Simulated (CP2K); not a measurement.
Crystal: TiAu.

```
Au Ti
1.0
     2.98648    0.00000    0.00000
    -1.49324    2.58636    0.00000
     0.00000    0.00000    4.55402
Au Ti
1 1
Cartesian
  0.0000 1.7242 2.2770
  0.0000 0.0000 0.0000
```

Measurements of this composition are mostly on another form, of space group No. 51.

Program: CP2K 2026.2. Alike in all runs: task single point; potentials or basis POTENTIAL_UZH Au GTH-PBE-q11, Ti GTH-PBE-q12; TZVP-MOLOPT-PBE-GTH basis; no spin polarisation; cell as given; k mesh 10 × 10 × 6.

Q: Order these runs on this cell by their pressure, lowest first.
A. level PBE; smearing gaussian 0.05 eV; NGRIDS 4
B. level PBEsol; smearing gaussian 0.1 eV; NGRIDS 4
C. level RPBE; smearing gaussian 0.05 eV; NGRIDS 5

A: B (-4.7 GPa), A (0.8 GPa), C (3.6 GPa).

Caveats: the basis of atomic orbitals isn't converged, which shifts pressures, moduli and gaps; the potentials were made for another functional, which shifts forces and pressure (some runs).

Wall times with 2 atoms in the input: PBE single point, 3.2 min; RPBE single point, 3.4 min; PBEsol single point, 4 min. They ran on one thread of Intel Xeon at 2.7 GHz. This isn't a like-for-like benchmark. The hosts were shared with other jobs.
